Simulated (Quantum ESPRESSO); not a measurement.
# YbP (Fm-3m) in Quantum ESPRESSO: equation of state

Aim: energy against volume of YbP in PBE, for its equilibrium volume and stiffness.

Program: Quantum ESPRESSO 7.5. These are calculated values, not measurements. Logs are shortened: lines on timing, memory, paths and dates and some standing lists are left out, and cuts for length are marked.

## (1) The structure

The structure is cubic, space group Fm-3m (No. 225). The conventional cell has a = 5.551 Å, b = 5.551 Å, c = 5.551 Å, α = 90.00°, β = 90.00°, γ = 90.00°. Around Yb (site symmetry m-3m) lie 6 P at 2.78 Å. P (site symmetry m-3m) has 6 Yb at 2.78 Å as nearest neighbours.

## (2) Single point, PBE, collinear spin, ferromagnetic start, 20.10 Å³/atom

Input file pw.in:

```
&CONTROL
  calculation = 'scf'
  prefix = 'pwscf'
  outdir = './tmp'
  pseudo_dir = './pseudo'
  tprnfor = .true.
  tstress = .true.
  disk_io = 'nowf'
/
&SYSTEM
  ibrav = 0
  nat = 2
  ntyp = 2
  ecutwfc = 55
  ecutrho = 440
  nbnd = 25
  occupations = 'smearing'
  smearing = 'fd'
  degauss = 0.00367493
  nspin = 2
  starting_magnetization(1) = 0.0417
  starting_magnetization(2) = 0
/
&ELECTRONS
  conv_thr = 4d-10
  electron_maxstep = 120
  mixing_beta = 0.3
/
ATOMIC_SPECIES
Yb   173.0540 Yb.paw.z_24.atompaw.wentzcovitch.v1.2.upf
P     30.9738 P.pbe-n-rrkjus_psl.1.0.0.UPF
CELL_PARAMETERS angstrom
   0.0000000000    2.7190861413    2.7190861413
   2.7190861413    0.0000000000    2.7190861413
   2.7190861413    2.7190861413    0.0000000000
ATOMIC_POSITIONS crystal
Yb     0.5000000000    0.5000000000    0.5000000000
P      0.0000000000    0.0000000000    0.0000000000
K_POINTS automatic
8 8 8 0 0 0
```

Potentials or basis: SSSP 1.3 efficiency PBE.

Command:

```sh
$ OMP_NUM_THREADS=1 pw.x -in pw.in > pw.out
```

pw.out:

```text
This program is part of the open-source Quantum ESPRESSO suite
     for quantum simulation of materials; please cite
         "P. Giannozzi et al., J. Phys.:Condens. Matter 21 395502 (2009);
         "P. Giannozzi et al., J. Phys.:Condens. Matter 29 465901 (2017);
         "P. Giannozzi et al., J. Chem. Phys. 152 154105 (2020);
     in publications or presentations arising from this work. More details at

     file Yb.paw.z_24.atompaw.wentzcovitch.v1.2.upf: wavefunction(s)  6S 0P 5D 0D 4F 0F renormalized
     Message from routine setup:
     using ibrav=0 with symmetry is DISCOURAGED, use correct ibrav instead

     G-vector sticks info
     --------------------
     sticks:   dense  smooth     PW     G-vecs:    dense   smooth      PW
     Sum        1615     805    253                42255    15065    2565

     Using Slab Decomposition

     bravais-lattice index     =            0
     lattice parameter (alat)  =       7.2667  a.u.
     unit-cell volume          =     271.3286 (a.u.)^3
     number of atoms/cell      =            2
     number of atomic types    =            2
     number of electrons       =        29.00
     number of Kohn-Sham states=           25
     kinetic-energy cutoff     =      55.0000  Ry
     charge density cutoff     =     440.0000  Ry
     scf convergence threshold =      4.0E-10
     mixing beta               =       0.3000
     number of iterations used =            8  plain     mixing
     Exchange-correlation= PBE
                           (   1   4   3   4   0   0   0)

     celldm(1)=   7.266693  celldm(2)=   0.000000  celldm(3)=   0.000000
     celldm(4)=   0.000000  celldm(5)=   0.000000  celldm(6)=   0.000000

     crystal axes: (cart. coord. in units of alat)
               a(1) = (   0.000000   0.707107   0.707107 )
               a(2) = (   0.707107   0.000000   0.707107 )
               a(3) = (   0.707107   0.707107   0.000000 )

     reciprocal axes: (cart. coord. in units 2 pi/alat)
               b(1) = ( -0.707107  0.707107  0.707107 )
               b(2) = (  0.707107 -0.707107  0.707107 )
               b(3) = (  0.707107  0.707107 -0.707107 )

     PseudoPot. # 1 for Yb read from file:
     Yb.paw.z_24.atompaw.wentzcovitch.v1.2.upf
     Pseudo is Projector augmented-wave + core cor, Zval = 24.0
     Generated using ATOMPAW code
     Shape of augmentation charge: BESSEL
     Using radial grid of 1117 points,  8 beta functions with:
                l(1) =   0
                l(2) =   0
                l(3) =   1
                l(4) =   1
                l(5) =   2
                l(6) =   2
                l(7) =   3
                l(8) =   3
     Q(r) pseudized with 0 coefficients

     PseudoPot. # 2 for P  read from file:
     P.pbe-n-rrkjus_psl.1.0.0.UPF
     Pseudo is Ultrasoft + core correction, Zval =  5.0
     Generated using "atomic" code by A. Dal Corso  v.5.1
     Using radial grid of 1147 points,  6 beta functions with:
                l(1) =   0
                l(2) =   0
                l(3) =   1
                l(4) =   1
                l(5) =   2
                l(6) =   2
     Q(r) pseudized with 0 coefficients

     atomic species   valence    mass     pseudopotential
     Yb               24.00   173.05400     Yb( 1.00)
     P                 5.00    30.97380     P ( 1.00)

     Starting magnetic structure
     atomic species   magnetization
     Yb              0.042
     P               0.000

     48 Sym. Ops., with inversion, found

   Cartesian axes

     site n.     atom                  positions (alat units)
         1        Yb     tau(   1) = (   0.7071068   0.7071068   0.7071068  )
         2        P      tau(   2) = (   0.0000000   0.0000000   0.0000000  )

     number of k points=    29  Fermi-Dirac smearing, width (Ry)=  0.0037
                       cart. coord. in units 2pi/alat
        k(    1) = (   0.0000000   0.0000000   0.0000000), wk =   0.0019531
        k(    2) = (   0.0883883   0.0883883  -0.0883883), wk =   0.0156250
        k(    3) = (   0.1767767   0.1767767  -0.1767767), wk =   0.0156250
        k(    4) = (   0.2651650   0.2651650  -0.2651650), wk =   0.0156250
        k(    5) = (  -0.3535534  -0.3535534   0.3535534), wk =   0.0078125
        k(    6) = (   0.1767767   0.0000000   0.0000000), wk =   0.0117188
[... 21 lines left out ...]
        k(   28) = (  -0.7071068   0.1767767  -0.0000000), wk =   0.0234375
        k(   29) = (  -0.7071068   0.3535534   0.0000000), wk =   0.0117188

     Dense  grid:    42255 G-vectors     FFT dimensions: (  50,  50,  50)

     Smooth grid:    15065 G-vectors     FFT dimensions: (  36,  36,  36)

     Generating pointlists ...
     new r_m :   0.2917 (alat units)  2.1196 (a.u.) for type    1
     new r_m :   0.2917 (alat units)  2.1196 (a.u.) for type    2

     Initial potential from superposition of free atoms

     starting charge      28.9958, renormalised to      29.0000
[... 50 lines left out ...]
    15.9260  16.0015  17.5779  17.5779  19.4630  23.3899  27.2911  28.0726
    28.0726
[... 120 lines left out ...]
          k = 0.0000-0.5303 0.5303 (  1878 PWs)   bands (ev):

   -38.2622 -10.5286 -10.4890 -10.3940   3.9928  10.3689  10.6924  11.6736
    12.3788  12.3853  12.4103  12.4107  12.4384  12.5196  12.7666  15.3306
    18.9284  19.4859  19.7205  19.9218  22.1592  23.8051  25.4692  26.1082
    27.7475

          k =-0.7071 0.0000 0.0000 (  1868 PWs)   bands (ev):

   -38.2619 -10.5720 -10.4186 -10.4186   3.6580  10.5320  11.8635  11.8635
    12.3864  12.4127  12.4180  12.4180  12.5199  13.1064  13.3424  13.3424
    17.6547  17.9599  20.3964  20.3964  21.7715  25.0717  26.8481  26.8481
    28.5833

          k = 0.3536 0.1768 0.0000 (  1878 PWs)   bands (ev):

   -38.2677 -10.4982 -10.3870 -10.3490   3.4549  10.0851  11.6887  11.7197
    12.4060  12.4193  12.4370  12.4494  12.4743  12.7355  12.7928  15.5555
    17.7632  18.4922  18.7504  20.4274  21.7808  24.6959  24.7247  25.4814
    27.0385
[... 29 lines left out ...]
          k = 0.0000-0.3536 0.5303 (  1863 PWs)   bands (ev):

   -38.2629 -10.5296 -10.4772 -10.3870   4.1058   9.7838  10.9896  11.3838
    12.3720  12.3789  12.4029  12.4154  12.4351  12.5221  12.5944  17.2424
    17.3642  18.8061  19.8856  21.0903  22.5437  24.0230  24.8802  25.8639
    26.5075

          k =-0.7071 0.1768-0.0000 (  1860 PWs)   bands (ev):

   -38.2619 -10.5497 -10.4413 -10.4246   3.8373  10.6110  11.3484  11.4783
    12.3815  12.4100  12.4125  12.4157  12.4876  12.5197  12.7755  14.9404
    17.8527  19.4373  19.5002  20.4135  21.9972  24.3384  26.7066  26.7300
    27.8005

          k =-0.7071 0.3536 0.0000 (  1856 PWs)   bands (ev):

   -38.2619 -10.4958 -10.4958 -10.4305   4.0360  10.7094  10.9056  10.9056
    12.3783  12.3783  12.4155  12.4192  12.4192  12.5195  12.5965  17.2266
    17.2266  17.9254  20.3717  20.4307  24.1943  24.9224  25.0197  25.0197
    26.6170

 ------ SPIN DOWN ----------

          k = 0.0000 0.0000 0.0000 (  1893 PWs)   bands (ev):

   -38.2508 -10.3002 -10.3002 -10.3002   2.2201  12.0146  12.0146  12.0146
    12.4645  12.5302  12.5302  12.5302  14.4656  14.4656  14.4656  15.5236
    15.5236  15.5236  16.5101  16.5101  18.5009  22.5992  29.1511  29.1511
    29.1511

          k = 0.0884 0.0884-0.0884 (  1880 PWs)   bands (ev):

   -38.2493 -10.3480 -10.3046 -10.3046   2.4623  11.7662  11.9745  11.9745
    12.4661  12.5127  12.5127  12.5308  13.3464  13.6839  13.6839  15.9308
    15.9308  16.0071  17.5851  17.5851  19.4667  23.3922  27.2972  28.0791
    28.0791
[... 120 lines left out ...]
          k = 0.0000-0.5303 0.5303 (  1878 PWs)   bands (ev):

   -38.2373 -10.5116 -10.4720 -10.3767   3.9975  10.3743  10.6973  11.6891
    12.4280  12.4327  12.4564  12.4595  12.4839  12.5611  12.8034  15.3366
    18.9351  19.4918  19.7261  19.9297  22.1664  23.8100  25.4757  26.1131
    27.7538

          k =-0.7071 0.0000 0.0000 (  1868 PWs)   bands (ev):

   -38.2371 -10.5551 -10.4014 -10.4014   3.6624  10.5370  11.8919  11.8919
    12.4359  12.4589  12.4661  12.4661  12.5614  13.1094  13.3675  13.3675
    17.6602  17.9674  20.4028  20.4028  21.7802  25.0750  26.8519  26.8519
    28.5881

          k = 0.3536 0.1768 0.0000 (  1878 PWs)   bands (ev):

   -38.2429 -10.4812 -10.3698 -10.3317   3.4597  10.0907  11.7059  11.7379
    12.4526  12.4630  12.4803  12.4967  12.5219  12.7698  12.8293  15.5615
    17.7703  18.4978  18.7559  20.4334  21.7860  24.7040  24.7302  25.4870
    27.0429
[... 29 lines left out ...]
          k = 0.0000-0.3536 0.5303 (  1863 PWs)   bands (ev):

   -38.2380 -10.5127 -10.4601 -10.3698   4.1107   9.7885  10.9949  11.3920
    12.4199  12.4268  12.4521  12.4615  12.4825  12.5638  12.6376  17.2477
    17.3696  18.8131  19.8915  21.0982  22.5492  24.0281  24.8883  25.8701
    26.5130

          k =-0.7071 0.1768-0.0000 (  1860 PWs)   bands (ev):

   -38.2370 -10.5328 -10.4242 -10.4074   3.8419  10.6159  11.3612  11.4888
    12.4308  12.4582  12.4587  12.4644  12.5263  12.5612  12.8150  14.9477
    17.8591  19.4448  19.5059  20.4199  22.0052  24.3430  26.7125  26.7337
    27.7354

          k =-0.7071 0.3536 0.0000 (  1856 PWs)   bands (ev):

   -38.2370 -10.4787 -10.4787 -10.4133   4.0407  10.7163  10.9107  10.9107
    12.4265  12.4265  12.4652  12.4654  12.4654  12.5610  12.6408  17.2321
    17.2321  17.9320  20.3802  20.4371  24.1997  24.9307  25.0253  25.0253
    26.6206

     the Fermi energy is    12.8311 ev

!    total energy              =   -1025.32652388 Ry
     estimated scf accuracy    <          3.8E-11 Ry
     smearing contrib. (-TS)   =      -0.00228442 Ry
     internal energy E=F+TS    =   -1025.32423945 Ry

     The total energy is F=E-TS. E is the sum of the following terms:
     one-electron contribution =    -372.69528182 Ry
     hartree contribution      =     170.77051453 Ry
     xc contribution           =     -42.80171336 Ry
     ewald contribution        =    -293.58167974 Ry
     one-center paw contrib.   =    -487.01607906 Ry

     total magnetization       =     0.06 Bohr mag/cell
     absolute magnetization    =     0.06 Bohr mag/cell

     convergence has been achieved in  21 iterations

     Forces acting on atoms (cartesian axes, Ry/au):

     atom    1 type  1   force =     0.00000000    0.00000000   -0.00000000
     atom    2 type  2   force =    -0.00000000   -0.00000000    0.00000000

     Total force =     0.000000     Total SCF correction =     0.000000

     Computing stress (Cartesian axis) and pressure

          total   stress  (Ry/bohr**3)                   (kbar)     P=       73.07
   0.00049673   0.00000000   0.00000000           73.07        0.00        0.00
   0.00000000   0.00049673   0.00000000            0.00       73.07        0.00
   0.00000000   0.00000000   0.00049673            0.00        0.00       73.07

=------------------------------------------------------------------------------=
   JOB DONE.
=------------------------------------------------------------------------------=
```

Wall time 2.5 min (1 thread of Arm Neoverse V2, shared host); peak memory 0.48 GiB.

What came out:

* Free energy: -13950.2780 eV
* Pressure: 7.3 GPa
* Band gap on the k mesh: none (metal or under the smearing width)
* Net moment: 0.06 μB per cell
* Absolute moment: 0.06 μB per cell
* Site moments: Yb +0.06; P +0.00 μB
* Valence electrons inside the program's atomic spheres: Yb 21.52; P 3.84

Caveat: spin-orbit coupling is left out, which moves the levels of the heavy elements; without U or exact exchange the f levels are misplaced, which can close gaps and shift moments and volumes.

## (3) Single point, PBE, collinear spin, ferromagnetic start, 20.53 Å³/atom

Changes to pw.in since step 2:

```diff
@@ -32,5 +32,5 @@
 CELL_PARAMETERS angstrom
-   0.0000000000    2.7190861413    2.7190861413
-   2.7190861413    0.0000000000    2.7190861413
-   2.7190861413    2.7190861413    0.0000000000
+   0.0000000000    2.7382352661    2.7382352661
+   2.7382352661    0.0000000000    2.7382352661
+   2.7382352661    2.7382352661    0.0000000000
 ATOMIC_POSITIONS crystal
```

Potentials or basis: SSSP 1.3 efficiency PBE.

Command:

```sh
$ OMP_NUM_THREADS=1 pw.x -in pw.in > pw.out
```

It took 2.3 min on 1 thread of Arm Neoverse V2, shared host; peak memory 0.49 GiB.

The run converged. Its results:

* Free energy: -13950.3123 eV
* Pressure: 5.3 GPa
* Band gap on the k mesh: none (metal or under the smearing width)
* Net moment: 0.09 μB per cell
* Absolute moment: 0.09 μB per cell
* Site moments: Yb +0.08; P +0.00 μB
* Valence electrons inside the program's atomic spheres: Yb 21.54; P 3.87

Caveat: spin-orbit coupling is left out, which moves the levels of the heavy elements; without U or exact exchange the f levels are misplaced, which can close gaps and shift moments and volumes.

## (4) Single point, PBE, collinear spin, ferromagnetic start, 20.96 Å³/atom

Changes to pw.in since step 3:

```diff
@@ -32,5 +32,5 @@
 CELL_PARAMETERS angstrom
-   0.0000000000    2.7382352661    2.7382352661
-   2.7382352661    0.0000000000    2.7382352661
-   2.7382352661    2.7382352661    0.0000000000
+   0.0000000000    2.7571202440    2.7571202440
+   2.7571202440    0.0000000000    2.7571202440
+   2.7571202440    2.7571202440    0.0000000000
 ATOMIC_POSITIONS crystal
```

Command:

```sh
$ OMP_NUM_THREADS=1 pw.x -in pw.in > pw.out
```

Run time: 2.2 min. Hardware: 1 thread of Arm Neoverse V2, shared host; peak memory 0.5 GiB.

It converged, with:

```
Free energy                                           : -13950.3366 eV
Pressure                                              : 3.6 GPa
Band gap on the k mesh                                : none (metal or under the smearing width)
Net moment                                            : 0.10 μB per cell
Absolute moment                                       : 0.10 μB per cell
Site moments                                          : Yb +0.09; P +0.00 μB
Valence electrons inside the program's atomic spheres : Yb 21.56; P 3.90
```

Caveat: spin-orbit coupling is left out, which moves the levels of the heavy elements; without U or exact exchange the f levels are misplaced, which can close gaps and shift moments and volumes.

## (5) Single point, PBE, collinear spin, ferromagnetic start, 21.39 Å³/atom

Changes to pw.in since step 4:

```diff
@@ -32,5 +32,5 @@
 CELL_PARAMETERS angstrom
-   0.0000000000    2.7571202440    2.7571202440
-   2.7571202440    0.0000000000    2.7571202440
-   2.7571202440    2.7571202440    0.0000000000
+   0.0000000000    2.7757500000    2.7757500000
+   2.7757500000    0.0000000000    2.7757500000
+   2.7757500000    2.7757500000    0.0000000000
 ATOMIC_POSITIONS crystal
```

Command:

```sh
$ OMP_NUM_THREADS=1 pw.x -in pw.in > pw.out
```

Run time: 2.2 min. Hardware: 1 thread of Arm Neoverse V2, shared host; peak memory 0.51 GiB.

The run converged. Its results:

```yaml
Free_energy: -13950.3519 eV
Pressure: 2.0 GPa
Band_gap_on_the_k_mesh: none (metal or under the smearing width)
Net_moment: 0.11 μB per cell
Absolute_moment: 0.11 μB per cell
Site_moments: Yb +0.10; P +0.00 μB
Valence_electrons_inside_the_program's_atomic_spheres: Yb 21.58; P 3.92
```

Caveat: spin-orbit coupling is left out, which moves the levels of the heavy elements; without U or exact exchange the f levels are misplaced, which can close gaps and shift moments and volumes.

## (6) Single point, PBE, collinear spin, ferromagnetic start, 21.81 Å³/atom

Changes to pw.in since step 5:

```diff
@@ -32,5 +32,5 @@
 CELL_PARAMETERS angstrom
-   0.0000000000    2.7757500000    2.7757500000
-   2.7757500000    0.0000000000    2.7757500000
-   2.7757500000    2.7757500000    0.0000000000
+   0.0000000000    2.7941329861    2.7941329861
+   2.7941329861    0.0000000000    2.7941329861
+   2.7941329861    2.7941329861    0.0000000000
 ATOMIC_POSITIONS crystal
```

Potentials or basis: SSSP 1.3 efficiency PBE.

Command:

```sh
$ OMP_NUM_THREADS=1 pw.x -in pw.in > pw.out
```

Wall time 2 min (1 thread of Arm Neoverse V2, shared host); peak memory 0.52 GiB.

It converged, with:

```yaml
Free_energy: -13950.3590 eV
Pressure: 0.5 GPa
Band_gap_on_the_k_mesh: none (metal or under the smearing width)
Net_moment: 0.11 μB per cell
Absolute_moment: 0.11 μB per cell
Site_moments: Yb +0.10; P +0.00 μB
Valence_electrons_inside_the_program's_atomic_spheres: Yb 21.60; P 3.95
```

Caveat: spin-orbit coupling is left out, which moves the levels of the heavy elements; without U or exact exchange the f levels are misplaced, which can close gaps and shift moments and volumes.

## (7) Single point, PBE, collinear spin, ferromagnetic start, 22.24 Å³/atom

Changes to pw.in since step 6:

```diff
@@ -32,5 +32,5 @@
 CELL_PARAMETERS angstrom
-   0.0000000000    2.7941329861    2.7941329861
-   2.7941329861    0.0000000000    2.7941329861
-   2.7941329861    2.7941329861    0.0000000000
+   0.0000000000    2.8122772152    2.8122772152
+   2.8122772152    0.0000000000    2.8122772152
+   2.8122772152    2.8122772152    0.0000000000
 ATOMIC_POSITIONS crystal
```

Command:

```sh
$ OMP_NUM_THREADS=1 pw.x -in pw.in > pw.out
```

Wall time 2 min (1 thread of Arm Neoverse V2, shared host); peak memory 0.54 GiB.

Results (log left out):

- Free energy: -13950.3587 eV
- Pressure: -0.9 GPa
- Band gap on the k mesh: none (metal or under the smearing width)
- Net moment: 0.12 μB per cell
- Absolute moment: 0.12 μB per cell
- Site moments: Yb +0.11; P +0.01 μB
- Valence electrons inside the program's atomic spheres: Yb 21.62; P 3.98

Caveat: spin-orbit coupling is left out, which moves the levels of the heavy elements; without U or exact exchange the f levels are misplaced, which can close gaps and shift moments and volumes.

## (8) Single point, PBE, collinear spin, ferromagnetic start, 22.67 Å³/atom

Changes to pw.in since step 7:

```diff
@@ -32,5 +32,5 @@
 CELL_PARAMETERS angstrom
-   0.0000000000    2.8122772152    2.8122772152
-   2.8122772152    0.0000000000    2.8122772152
-   2.8122772152    2.8122772152    0.0000000000
+   0.0000000000    2.8301902918    2.8301902918
+   2.8301902918    0.0000000000    2.8301902918
+   2.8301902918    2.8301902918    0.0000000000
 ATOMIC_POSITIONS crystal
```

Command:

```sh
$ OMP_NUM_THREADS=1 pw.x -in pw.in > pw.out
```

Run time: 1.9 min. Hardware: 1 thread of Arm Neoverse V2, shared host; peak memory 0.54 GiB.

The run converged. Its results:

- Free energy: -13950.3515 eV
- Pressure: -2.0 GPa
- Band gap on the k mesh: none (metal or under the smearing width)
- Net moment: 0.12 μB per cell
- Absolute moment: 0.12 μB per cell
- Site moments: Yb +0.11; P +0.01 μB
- Valence electrons inside the program's atomic spheres: Yb 21.64; P 4.00

Caveat: spin-orbit coupling is left out, which moves the levels of the heavy elements; without U or exact exchange the f levels are misplaced, which can close gaps and shift moments and volumes.

## (9) Equation of state, PBE, collinear spin, ferromagnetic start

Potentials or basis: SSSP 1.3 efficiency PBE.

No new run: the results of the series are fitted here.

What came out:

```
Equilibrium volume                      : 22.00 Å³/atom
Bulk modulus                            : 69 GPa
Pressure derivative of the bulk modulus : 3.9
```

Energy against volume, from the lowest point:
```
volume (Å³/atom)  energy (meV/atom)
          20.103              40.49
          20.531              23.35
          20.959              11.19
          21.387               3.54
          21.814               0.00
          22.242               0.18
          22.670               3.74
```

Caveat: spin-orbit coupling is left out, which moves the levels of the heavy elements; without U or exact exchange the f levels are misplaced, which can close gaps and shift moments and volumes. Zero-point motion and thermal expansion aren't in these numbers.
